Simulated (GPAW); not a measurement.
# CuPd (Skaergaardite) (Pm-3m) in GPAW: further runs, part 2 of 2

GPAW 26.7.0. The steps go on from the part before.

### 4 Relaxation of cell and atoms, PBEsol, target pressure 5 GPa, at which the enthalpy is minimised

File run.py:

```python
from ase import Atoms
from ase.filters import FrechetCellFilter
from ase.io import write
from ase.optimize import BFGS
from ase.units import GPa
from gpaw import GPAW, PW, setup_paths

setup_paths.insert(0, '.')

atoms = Atoms(['Pd', 'Cu'],
              cell=[[2.988, 0.0, 0.0],
                    [0.0, 2.988, 0.0],
                    [0.0, 0.0, 2.988]],
              scaled_positions=[[0.5, 0.5, 0.5],
                                [0.0, 0.0, 0.0]],
              pbc=True)

calc = GPAW(mode=PW(600),
            xc='PBEsol',
            kpts={'size': (9, 9, 9), 'gamma': True},
            occupations={'name': 'fermi-dirac', 'width': 0.05},
            nbands=26,
            convergence={'density': 1e-05, 'forces': 0.0001},
            maxiter=150,
            txt='gpaw.txt')
atoms.calc = calc
opt = BFGS(FrechetCellFilter(atoms, scalar_pressure=5 * GPa), trajectory='relax.traj', logfile='-')
done = opt.run(fmax=0.02, steps=60)
calc.write('gs.gpw')
write('result.traj', atoms)
print('Converged:', done)
print('Cell:', atoms.cell.cellpar().round(4))
print('Volume:', round(atoms.get_volume(), 4))
print(atoms.get_scaled_positions().round(5))
```

Potentials or basis: PAW data sets generated in the run's folder for this functional, pw.

Run with:

```sh
$ gpaw-setup -f PBEsol Cu Pd
$ OMP_NUM_THREADS=1 python run.py
```

gpaw.txt:

```text
__  _  _
 | _ |_)|_||  |
 |__||  | ||/\| - 26.7.0

Input parameters:
  mode=PW(ecut=600.0),
  convergence={'density': 1e-05, 'forces': 0.0001},
  kpts=MonkhorstPack(size=(9, 9, 9), gamma=True),
  maxiter=150,
  nbands=26,
  occupations=Occupations(name='fermi-dirac', width=0.05),
  xc=XC(name='PBEsol')

Diagonalizing LCAO Hamiltonian
Converting LCAO to pw mode
   .------.
  /|      |
 * |      |
 | |  Pd  |
 | .------.
 |/      /
 Cu-----*

Atoms  # Å, Bohr magnetons
|   | symbol |        x |        y |        z |    initial magnetic moments |
|---|--------|----------|----------|----------|-----------------------------|
| 0 |     Pd | 1.494000 | 1.494000 | 1.494000 | ( 0.0000,  0.0000,  0.0000) |
| 1 |     Cu | 0.000000 | 0.000000 | 0.000000 | ( 0.0000,  0.0000,  0.0000) |

Unit cell  # Å
| periodic |        x |        y |        z |  lengths |    angles |
|----------|----------|----------|----------|----------|-----------|
|      yes | 2.988000 | 0.000000 | 0.000000 | 2.988000 | 90.000000 |
|      yes | 0.000000 | 2.988000 | 0.000000 | 2.988000 | 90.000000 |
|      yes | 0.000000 | 0.000000 | 2.988000 | 2.988000 | 90.000000 |

Number of symmetries: 48
Symmetry operations  # r_c * U_cc + t_c -> r_c
|    | kind |            matrix            |
|----|------|------------------------------|
|  0 |  E   |  1, 0, 0,  0, 1, 0,  0, 0, 1 |
|  1 |  σ   |  1, 0, 0,  0, 1, 0,  0, 0,-1 |
|  2 |  σ   |  1, 0, 0,  0, 0, 1,  0, 1, 0 |
|  3 |  C4  |  1, 0, 0,  0, 0, 1,  0,-1, 0 |
|  4 |  C4  |  1, 0, 0,  0, 0,-1,  0, 1, 0 |
|  5 |  σ   |  1, 0, 0,  0, 0,-1,  0,-1, 0 |
[... 801 lines left out ...]
| -0.034228 |  0.000000 |  0.000000 |
|  0.000000 | -0.034228 |  0.000000 |
|  0.000000 |  0.000000 | -0.034228 |

Forces  # eV/Ang
|        x |        y |        z |
|----------|----------|----------|
|  0.00000 |  0.00000 |  0.00000 |  # Pd   0
| -0.00000 | -0.00000 | -0.00000 |  # Cu   1

Interpolating wave functions to new cell

           Pd

       Cu

Atoms  # Å, Bohr magnetons
|   | symbol |        x |         y |        z |    initial magnetic moments |
|---|--------|----------|-----------|----------|-----------------------------|
| 0 |     Pd | 1.471576 |  1.471576 | 1.471576 | ( 0.0000,  0.0000,  0.0000) |
| 1 |     Cu | 0.000000 | -0.000000 | 0.000000 | ( 0.0000,  0.0000,  0.0000) |

Unit cell  # Å
| periodic |         x |         y |        z |  lengths |    angles |
|----------|-----------|-----------|----------|----------|-----------|
|      yes |  2.943153 | -0.000000 | 0.000000 | 2.943153 | 90.000000 |
|      yes | -0.000000 |  2.943153 | 0.000000 | 2.943153 | 90.000000 |
|      yes | -0.000000 |  0.000000 | 2.943153 | 2.943153 | 90.000000 |

Number of symmetries: 48
Symmetry operations  # r_c * U_cc + t_c -> r_c
|    | kind |            matrix            |
|----|------|------------------------------|
|  0 |  E   |  1, 0, 0,  0, 1, 0,  0, 0, 1 |
|  1 |  σ   |  1, 0, 0,  0, 1, 0,  0, 0,-1 |
|  2 |  σ   |  1, 0, 0,  0, 0, 1,  0, 1, 0 |
|  3 |  C4  |  1, 0, 0,  0, 0, 1,  0,-1, 0 |
|  4 |  C4  |  1, 0, 0,  0, 0,-1,  0, 1, 0 |
|  5 |  σ   |  1, 0, 0,  0, 0,-1,  0,-1, 0 |
|  6 |  σ   |  1, 0, 0,  0,-1, 0,  0, 0, 1 |
|  7 |  C2  |  1, 0, 0,  0,-1, 0,  0, 0,-1 |
|  8 |  σ   |  0, 1, 0,  1, 0, 0,  0, 0, 1 |
[... 229 lines left out ...]
No gap
No difference between direct/indirect transitions

Stress tensor  # eV/Ang^3
|         x |         y |         z |
|-----------|-----------|-----------|
| -0.031073 | -0.000000 |  0.000000 |
| -0.000000 | -0.031073 |  0.000000 |
|  0.000000 |  0.000000 | -0.031073 |

Forces  # eV/Ang
|        x |        y |        z |
|----------|----------|----------|
|  0.00000 |  0.00000 | -0.00000 |  # Pd   0
| -0.00000 | -0.00000 | -0.00000 |  # Cu   1

# Writing to gs.gpw (mode='')
```

What came out:

- Free energy: -9.0328 eV
- Relaxed volume: 12.75 Å³/atom
- Relaxed cell: a = 2.943 Å, b = 2.943 Å, c = 2.943 Å, α = 90.00°, β = 90.00°, γ = 90.00°
- Space group after relaxing (to 0.05 Å): Pm-3m (No. 221)
- Energy change on relaxing (the enthalpy is what falls): +2.4 meV/atom
- Ionic steps: 4
- Pressure after relaxing: 5.0 GPa
- Band gap on the k mesh: none (metal or under the smearing width)

The path:
```csv
step,energy change (eV),largest force (eV/Å),pressure (GPa),volume (Å³)
1,0.0000,0.0000,-3.43,26.68
2,-0.0052,0.0000,-0.86,26.28
3,0.0068,0.0000,5.48,25.43
4,0.0048,0.0000,4.98,25.49
```

Final structure:
```cif
data_structure
_symmetry_space_group_name_H-M 'P 1'
_symmetry_Int_Tables_number 1
_cell_length_a 2.9432
_cell_length_b 2.9432
_cell_length_c 2.9432
_cell_angle_alpha 90.000
_cell_angle_beta 90.000
_cell_angle_gamma 90.000
_cell_volume 25.49
loop_
_atom_site_label
_atom_site_type_symbol
_atom_site_fract_x
_atom_site_fract_y
_atom_site_fract_z
_atom_site_occupancy
Pd1 Pd 0.50000 0.50000 0.50000 1
Cu1 Cu 0.00000 0.00000 0.00000 1
```

Caveat: with these Cu and Au data sets, volumes or pressures lay over 1.5 % or 2 GPa off other programs in two to four cells of ten; the real-space grid changes only in steps as the cell moves.

### 5 The runs side by side

```tsv
cell	target pressure	gap on the mesh (eV)	pressure (GPa)
relaxed	-	none	0.1
relaxed to 2 GPa	2 GPa	none	2.2
relaxed to 5 GPa	5 GPa	none	5.0
```

Alike in all rows: task relaxation of cell and atoms; level PBEsol; potentials or basis PAW data sets generated in the run's folder for this functional, pw; no spin polarisation; k mesh 9 × 9 × 9; cutoff (eV) 600; smearing fermi-dirac 0.05 eV.

Caveats: with these Cu and Au data sets, volumes or pressures lay over 1.5 % or 2 GPa off other programs in two to four cells of ten; the real-space grid changes only in steps as the cell moves.

Total energies depend on the potentials used, so only differences within one code and one set of settings carry meaning.
